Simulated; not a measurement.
The system is LiO.

```
O Li
1.0
     2.53812    0.00000    0.00000
     0.00000    2.53812    0.00000
     0.00000    0.00000    2.53812
O Li
1 1
Direct
  0.00000 0.00000 0.00000
  0.50000 0.50000 0.50000
```

The cell comes from a database or a generator and needn't be the stable form of this composition.

| Quantity | Value |
| --- | --- |
| Program | unnamed code |
| Task | relaxation of cell and atoms |
| Functional | HSE06 |
| Potentials or basis | built-in PAW |
| Cutoff | 420 eV (not typed: the program's choice for these potentials) |
| k mesh | 5 × 5 × 5 |
| Occupations | fermi-dirac, width 0.05 eV |
| Spin | no spin polarisation |

At the start: volume 8.18 Å³/atom.

Task: Where does the relaxation end?

Result: It ends after 7 steps and the volume is 7.22 Å³/atom (-11.7 %); space group Pm-3m (No. 221, to 0.05 Å).

The path:
| step | energy change (eV) | largest force (eV/Å) | volume (Å³) |
| --- | --- | --- | --- |
| 1 | 0.0000 | 0.0000 | 16.35 |
| 2 | -0.0459 | 0.0000 | 15.52 |
| 3 | -0.0705 | 0.0000 | 14.34 |
| 4 | -0.0705 | 0.0000 | 14.52 |
| 5 | -0.0676 | 0.0000 | 14.52 |
| 6 | -0.0680 | 0.0000 | 14.44 |
| 7 | -0.0680 | 0.0000 | 14.44 |

Final structure:
```yaml
crystal:
  lattice:
    - [2.43536, 0.00000, 0.00000]
    - [0.00000, 2.43536, 0.00000]
    - [0.00000, 0.00000, 2.43536]
  atoms:
    - { symbol: O, position: [0.00000, 0.00000, 0.00000] }
    - { symbol: Li, position: [0.50000, 0.50000, 0.50000] }
```

Caveat: the k mesh is coarse (spacing up to 0.50 Å⁻¹), so the values aren't converged, least of all with exact exchange; the plane-wave basis is chosen anew once the cell has moved, so the energies of steps on either side of that aren't comparable; the pressure holds a Pulay correction of +0.5 GPa for the finite cutoff; an odd number of electrons without spin polarisation forces a metal; a magnetic or distorted state may lie lower; the PAW data sets come from PBE, with cores solved anew for the run's functional, which leaves a small shift of forces and pressure.

The HSE06 cell relaxation behind this (2 atoms in its input) needed 25 s of wall time on one NVIDIA H100 GPU, with 2 threads of AMD EPYC 7R13 (Zen 3). The host was shared, and the program was a development build.
